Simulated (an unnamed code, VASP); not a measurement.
# KTaO3: VASP beside the unnamed code

Wanted: the spread between two codes on one cell, functional and k mesh. The cell is taken from a series of runs on this material, whose earlier steps may have relaxed or scaled it; both programs get it as it stands.

Calculated with the unnamed code; plane waves, with VASP 6.6.1 beside it; zone-centre phonons at PBE.

## 1. Set-up

It takes space group Pm-3m (No. 221, cubic). The conventional cell has a = 4.028 Å, b = 4.028 Å, c = 4.028 Å, α = 90.00°, β = 90.00°, γ = 90.00°. Ta has 6 O at 2.01 Å nearest. K has 12 O at 2.85 Å nearest. O has 2 Ta at 2.01 Å and 4 K at 2.85 Å nearest. Farther neighbours and most contacts between anions are not listed.

Coordinates:

```xyz
5
Lattice="4.0285 0.0000 0.0000 0.0000 4.0285 0.0000 0.0000 0.0000 4.0285" Properties=species:S:1:pos:R:3 pbc="T T T"
Ta    0.0000    0.0000    0.0000
K     2.0142    2.0142    2.0142
O     0.0000    0.0000    2.0142
O     0.0000    2.0142    0.0000
O     2.0142    0.0000    0.0000
```

## 2. VASP: zone-centre phonons, PBE

Second derivatives magnify differences that forces hide, and they need a tight electronic threshold.

Lines of VASP's logs that name or quote its potential files are left out.

File INCAR:

```
SYSTEM = KTaO3
PREC = Accurate
ENCUT = 520
EDIFF = 1E-08
NELM = 100
ISMEAR = 0
SIGMA = 0.01
LREAL = .FALSE.
ALGO = Normal
GGA = PE
NBANDS = 25
LORBIT = 11
LWAVE = .FALSE.
LCHARG = .FALSE.
KPAR = 2
ISIF = 2
LASPH = .TRUE.
IBRION = 8
LEPSILON = .TRUE.
```

File POSCAR:

```
KTaO3
1.0
    4.0284645437      0.0000000000      0.0000000000
    0.0000000000      4.0284645437      0.0000000000
    0.0000000000      0.0000000000      4.0284645437
Ta K O
1 1 3
Direct
    0.0000000000      0.0000000000      0.0000000000
    0.5000000000      0.5000000000      0.5000000000
    0.0000000000      0.0000000000      0.5000000000
    0.0000000000      0.5000000000      0.0000000000
    0.5000000000      0.0000000000      0.0000000000
```

File KPOINTS:

```
Automatic mesh
0
Gamma
6 6 6
0 0 0
```

PAW data sets: Ta_pv, K_sv and O (PBE family, release 64).

Launch:

```console
$ mpirun -np 2 vasp_std
```

Numbers of over 12 decimals in the logs are rounded to 6 here.

Log:

```text
[banner, memory and clock lines left out]
running    2 mpi-ranks, on    1 nodes
 distrk:  each k-point on    1 cores,    2 groups
 distr:  one band on    1 cores,    1 groups

 POSCAR found type information on POSCAR TaK O
 POSCAR found :  3 types and       5 ions
 LDA part: xc-table for (Slater+PW92), standard interpolation
 POSCAR, INCAR and KPOINTS ok, starting setup
 FFT: planning ... GRIDC
 FFT: planning ... GRID_SOFT
 FFT: planning ... GRID
 WAVECAR not read
 entering main loop
       N       E                     dE             d eps       ncg     rms          rms(c)
DAV:   1     0.326915021281E+03    0.32692E+03   -0.20978E+04  1000   0.151E+03
DAV:   2    -0.306596137023E+02   -0.35757E+03   -0.34947E+03  1176   0.426E+02
DAV:   3    -0.491489589699E+02   -0.18489E+02   -0.18425E+02  1470   0.956E+01
DAV:   4    -0.497487045105E+02   -0.59975E+00   -0.59917E+00  1613   0.111E+01
DAV:   5    -0.497522924639E+02   -0.35880E-02   -0.35871E-02  1349   0.876E-01    0.321E+01
DAV:   6    -0.412654703656E+02    0.84868E+01   -0.40789E+01  1327   0.424E+01    0.124E+01
DAV:   7    -0.411355753721E+02    0.12989E+00   -0.25029E+00  1196   0.963E+00    0.868E+00
DAV:   8    -0.410866405732E+02    0.48935E-01   -0.47201E-01  1302   0.581E+00    0.260E+00
DAV:   9    -0.410683737969E+02    0.18267E-01   -0.39463E-02  1286   0.157E+00    0.416E-01
DAV:  10    -0.410669689443E+02    0.14049E-02   -0.13521E-02  1388   0.747E-01    0.105E-01
DAV:  11    -0.410669866065E+02   -0.17662E-04   -0.95300E-04  1309   0.204E-01    0.306E-02
DAV:  12    -0.410670154043E+02   -0.28798E-04   -0.10487E-04  1299   0.875E-02    0.118E-02
DAV:  13    -0.410670138500E+02    0.15544E-05   -0.12159E-05  1374   0.295E-02    0.457E-03
DAV:  14    -0.410670139832E+02   -0.13322E-06   -0.14008E-06  1323   0.835E-03    0.366E-03
DAV:  15    -0.410670139339E+02    0.49319E-07   -0.11133E-07  1415   0.263E-03    0.560E-04
DAV:  16    -0.410670139106E+02    0.23286E-07   -0.27389E-08  1066   0.113E-03    0.851E-05
DAV:  17    -0.410670139141E+02   -0.34984E-08   -0.11318E-09   842   0.292E-04
   1 F= -.41067014E+02 E0= -.41067014E+02  d E =-.204911E-52
 Linear response reoptimize wavefunctions to high precision
DAV:   1    -0.410670139191E+02   -0.49599E-08   -0.36063E-10   857   0.164E-04
DAV:   2    -0.410670139190E+02    0.19099E-10   -0.77594E-11   705   0.603E-05
 Linear response G [H, r] |phi>, progress :
  Direction:   1
       N       E                     dE             d eps       ncg     rms
RMM:   1    -0.134885109520E+03   -0.13489E+03    0.66775E+02  1644   0.198E+02
RMM:   2    -0.129503055987E+03    0.53821E+01   -0.30141E+01  1678   0.340E+01
RMM:   3    -0.129901321724E+03   -0.39827E+00   -0.35885E+00  1982   0.690E+00
RMM:   4    -0.129979373825E+03   -0.78052E-01   -0.58577E-01  2153   0.225E+00
RMM:   5    -0.130004103549E+03   -0.24730E-01   -0.13653E-01  2232   0.997E-01
RMM:   6    -0.130011427772E+03   -0.73242E-02   -0.40672E-02  2279   0.486E-01
RMM:   7    -0.130013376818E+03   -0.19490E-02   -0.89201E-03  2341   0.259E-01
RMM:   8    -0.130013952481E+03   -0.57566E-03   -0.57170E-03  2395   0.154E-01
RMM:   9    -0.130014155837E+03   -0.20336E-03    0.20952E-03  2403   0.994E-02
RMM:  10    -0.130014180011E+03   -0.24174E-04    0.24922E-04  2338   0.687E-02
RMM:  11    -0.130014226224E+03   -0.46213E-04    0.32644E-04  2226   0.502E-02
RMM:  12    -0.130014250380E+03   -0.24156E-04   -0.66916E-03  2190   0.389E-02
RMM:  13    -0.130014253759E+03   -0.33796E-05   -0.11434E-04  2134   0.320E-02
RMM:  14    -0.130014257244E+03   -0.34843E-05    0.32559E-04  2137   0.277E-02
RMM:  15    -0.130014254186E+03    0.30576E-05    0.46853E-04  2118   0.249E-02
RMM:  16    -0.130014260514E+03   -0.63284E-05    0.78710E-04  2106   0.232E-02
RMM:  17    -0.130014252747E+03    0.77675E-05    0.45949E-04  2093   0.220E-02
RMM:  18    -0.130014249778E+03    0.29688E-05    0.10318E-03  2093   0.213E-02
RMM:  19    -0.130014247645E+03    0.21328E-05    0.15119E-04  2075   0.209E-02
RMM:  20    -0.130014246975E+03    0.67004E-06    0.43454E-04  2072   0.206E-02
 Linear response G [H, r] |phi>, progress :
  Direction:   2
       N       E                     dE             d eps       ncg     rms
RMM:   1    -0.146469385924E+03   -0.14647E+03    0.51717E+02  1639   0.197E+02
RMM:   2    -0.147764241906E+03   -0.12949E+01   -0.31554E+01  1629   0.359E+01
RMM:   3    -0.148207387090E+03   -0.44315E+00   -0.42792E+00  1996   0.779E+00
RMM:   4    -0.148298514124E+03   -0.91127E-01   -0.75293E-01  2189   0.264E+00
RMM:   5    -0.148331035664E+03   -0.32522E-01   -0.17274E-01  2259   0.116E+00
RMM:   6    -0.148340072765E+03   -0.90371E-02   -0.50560E-02  2308   0.556E-01
RMM:   7    -0.148342262775E+03   -0.21900E-02   -0.16539E-02  2378   0.291E-01
RMM:   8    -0.148342920092E+03   -0.65732E-03   -0.84927E-03  2436   0.166E-01
RMM:   9    -0.148343115328E+03   -0.19524E-03    0.23933E-02  2406   0.105E-01
[...]
RMM:   2    -0.838301428473E+00   -0.28766E-01   -0.49686E-02  3684   0.986E-01    0.131E+00
RMM:   3    -0.830107236483E+00    0.81942E-02   -0.27458E-02  3353   0.915E-01    0.749E-01
RMM:   4    -0.857626513112E+00   -0.27519E-01   -0.19432E-02  3488   0.872E-01    0.175E-01
RMM:   5    -0.869686664495E+00   -0.12060E-01   -0.38969E-03  3765   0.275E-01    0.353E-02
[...]
RMM:  10    -0.211626201886E+00   -0.25011E-06   -0.58380E-08  4237   0.607E-04    0.254E-05
RMM:  11    -0.211626215088E+00   -0.13202E-07    0.36056E-07  4619   0.451E-04    0.171E-05
RMM:  12    -0.211626227317E+00   -0.12228E-07   -0.12227E-08  4517   0.366E-04    0.101E-05
RMM:  13    -0.211626217499E+00    0.98176E-08   -0.44089E-08  4594   0.321E-04    0.365E-06
 first order change of Fermi-energy  -0.35468E-01
 force on displaced ion       1 direction 1 :  -0.706  -0.000   0.000
 Born effective charge ion    1 direction 1 :   8.851   0.000   0.000
 Linear response progress:
  Degree of freedom:   2/  4
       N       E                     dE             d eps       ncg     rms          rms(c)
RMM:   1    -0.312471178173E+00   -0.31247E+00    0.18454E-01  3399   0.255E+00
RMM:   2    -0.313549472240E+00   -0.10783E-02   -0.35636E-02  3518   0.643E-01    0.482E-02
RMM:   3    -0.314873490114E+00   -0.13240E-02   -0.67772E-03  3715   0.222E-01    0.257E-02
RMM:   4    -0.315178376360E+00   -0.30489E-03   -0.12230E-03  4035   0.713E-02    0.270E-02
RMM:   5    -0.315218944675E+00   -0.40568E-04   -0.29072E-04  4064   0.322E-02    0.213E-02
RMM:   6    -0.315247771773E+00   -0.28827E-04   -0.47180E-05  3787   0.221E-02    0.121E-02
RMM:   7    -0.315268591137E+00   -0.20819E-04   -0.17117E-05  3903   0.935E-03    0.197E-03
RMM:   8    -0.315276458186E+00   -0.78670E-05    0.10592E-05  4198   0.435E-03    0.582E-04
RMM:   9    -0.315281616843E+00   -0.51587E-05   -0.38612E-06  4170   0.250E-03    0.842E-04
RMM:  10    -0.315280334427E+00    0.12824E-05   -0.11382E-06  4131   0.166E-03    0.374E-04
RMM:  11    -0.315278910003E+00    0.14244E-05    0.21147E-07  4155   0.115E-03    0.113E-04
RMM:  12    -0.315277947209E+00    0.96279E-06   -0.66493E-07  4265   0.888E-04    0.625E-05
RMM:  13    -0.315278407972E+00   -0.46076E-06    0.34863E-07  4224   0.734E-04    0.972E-05
RMM:  14    -0.315277997827E+00    0.41015E-06   -0.79090E-07  4281   0.654E-04    0.154E-05
RMM:  15    -0.315277847956E+00    0.14987E-06   -0.46116E-07  4479   0.590E-04    0.161E-05
RMM:  16    -0.315277980564E+00   -0.13261E-06   -0.36032E-07  4351   0.558E-04    0.240E-05
RMM:  17    -0.315277932892E+00    0.47672E-07   -0.56615E-07  4256   0.537E-04    0.214E-05
RMM:  18    -0.315277948320E+00   -0.15428E-07   -0.59553E-07  3881   0.525E-04    0.313E-05
RMM:  19    -0.315277949186E+00   -0.86602E-09    0.46716E-08  4079   0.518E-04    0.357E-05
 first order change of Fermi-energy   0.12106E-01
 force on displaced ion       2 direction 1 :  -3.832  -0.000   0.000
 Born effective charge ion    2 direction 1 :   1.149   0.000   0.000
 Linear response progress:
  Degree of freedom:   3/  4
       N       E                     dE             d eps       ncg     rms          rms(c)
RMM:   1    -0.371812597915E+00   -0.37181E+00    0.25441E-01  5991   0.264E+00
RMM:   2    -0.367003664762E+00    0.48089E-02   -0.11356E-02  5412   0.423E-01    0.112E-01
RMM:   3    -0.368374082888E+00   -0.13704E-02   -0.20630E-03  5309   0.149E-01    0.556E-02
RMM:   4    -0.369998248858E+00   -0.16242E-02   -0.53043E-04  5251   0.105E-01    0.161E-02
RMM:   5    -0.370083931193E+00   -0.85682E-04   -0.65719E-05  6057   0.296E-02    0.476E-03
RMM:   6    -0.370103409343E+00   -0.19478E-04   -0.10762E-05  6668   0.101E-02    0.248E-03
RMM:   7    -0.370097426558E+00    0.59828E-05   -0.21825E-06  6320   0.528E-03    0.498E-04
RMM:   8    -0.370101423674E+00   -0.39971E-05   -0.12151E-06  6824   0.226E-03    0.305E-04
RMM:   9    -0.370101907889E+00   -0.48421E-06    0.58402E-07  6892   0.133E-03    0.148E-04
RMM:  10    -0.370100923354E+00    0.98453E-06    0.14508E-06  7122   0.908E-04    0.633E-05
RMM:  11    -0.370100734020E+00    0.18933E-06   -0.11532E-06  7300   0.686E-04    0.415E-05
RMM:  12    -0.370100812488E+00   -0.78468E-07   -0.65206E-07  7309   0.576E-04    0.188E-05
RMM:  13    -0.370100856455E+00   -0.43967E-07    0.18055E-07  7467   0.514E-04    0.119E-05
RMM:  14    -0.370100876111E+00   -0.19656E-07   -0.47059E-07  7284   0.475E-04    0.108E-05
RMM:  15    -0.370100898839E+00   -0.22728E-07   -0.15020E-07  7207   0.452E-04    0.441E-06
RMM:  16    -0.370100897415E+00    0.14234E-08   -0.17538E-08  7197   0.437E-04    0.246E-06
 first order change of Fermi-energy   0.94285E-01
 force on displaced ion       3 direction 1 :  -4.824   0.000   0.000
 Born effective charge ion    3 direction 1 :  -1.675   0.000   0.000
 Linear response progress:
  Degree of freedom:   4/  4
       N       E                     dE             d eps       ncg     rms          rms(c)
RMM:   1    -0.379845551239E+00   -0.37985E+00    0.36548E-01  3885   0.283E+00
RMM:   2    -0.375204854645E+00    0.46407E-02   -0.95604E-03  3342   0.470E-01    0.193E-01
RMM:   3    -0.376520776584E+00   -0.13159E-02   -0.28803E-03  3129   0.230E-01    0.107E-01
RMM:   4    -0.378674848571E+00   -0.21541E-02   -0.12447E-03  3290   0.158E-01    0.394E-02
RMM:   5    -0.379088863424E+00   -0.41401E-03   -0.12175E-04  3594   0.515E-02    0.581E-03
RMM:   6    -0.379114397376E+00   -0.25534E-04   -0.24891E-05  3804   0.162E-02    0.344E-03
RMM:   7    -0.379092186467E+00    0.22211E-04   -0.48523E-06  3709   0.780E-03    0.692E-04
RMM:   8    -0.379099590927E+00   -0.74045E-05    0.28537E-06  4108   0.298E-03    0.362E-04
RMM:   9    -0.379101069749E+00   -0.14788E-05    0.27465E-06  4190   0.160E-03    0.200E-04
RMM:  10    -0.379100355259E+00    0.71449E-06    0.24580E-06  4105   0.102E-03    0.462E-05
RMM:  11    -0.379100028615E+00    0.32664E-06   -0.80958E-07  4442   0.680E-04    0.228E-05
RMM:  12    -0.379100048013E+00   -0.19398E-07   -0.14254E-07  4400   0.516E-04    0.152E-05
RMM:  13    -0.379100160937E+00   -0.11292E-06    0.56324E-07  4461   0.428E-04    0.697E-06
RMM:  14    -0.379100135999E+00    0.24938E-07    0.36368E-07  4520   0.375E-04    0.557E-06
RMM:  15    -0.379100136689E+00   -0.69073E-09   -0.24423E-07  4371   0.344E-04    0.221E-06
RMM:  16    -0.379100136788E+00   -0.98664E-10    0.21849E-07  4347   0.326E-04    0.227E-06
RMM:  17    -0.379100139791E+00   -0.30030E-08   -0.11601E-07  4195   0.315E-04    0.119E-06
RMM:  18    -0.379100142044E+00   -0.22533E-08    0.16547E-08  4153   0.308E-04    0.930E-07
 first order change of Fermi-energy  -0.75285E-01
 force on displaced ion       3 direction 3 :  -0.000   0.000  -9.448
 Born effective charge ion    3 direction 3 :   0.000   0.000  -6.675
 Born effective charges drift removed
 Linear response finished
```

(Continued in part 2 of 3.)

[Lines on the potential files, build, host, timing and source positions are cut from VASP's logs without a mark.]

[Logs are printed without paths, hosts, clocks, repeated set-up lines and the standing remarks that a program may print on its own settings, such as how far it seeks lower states.]

[Hosts, paths, dates, database ids (printed as entryN), source tags and the programs' standing remarks are cut or masked in the printed files.]
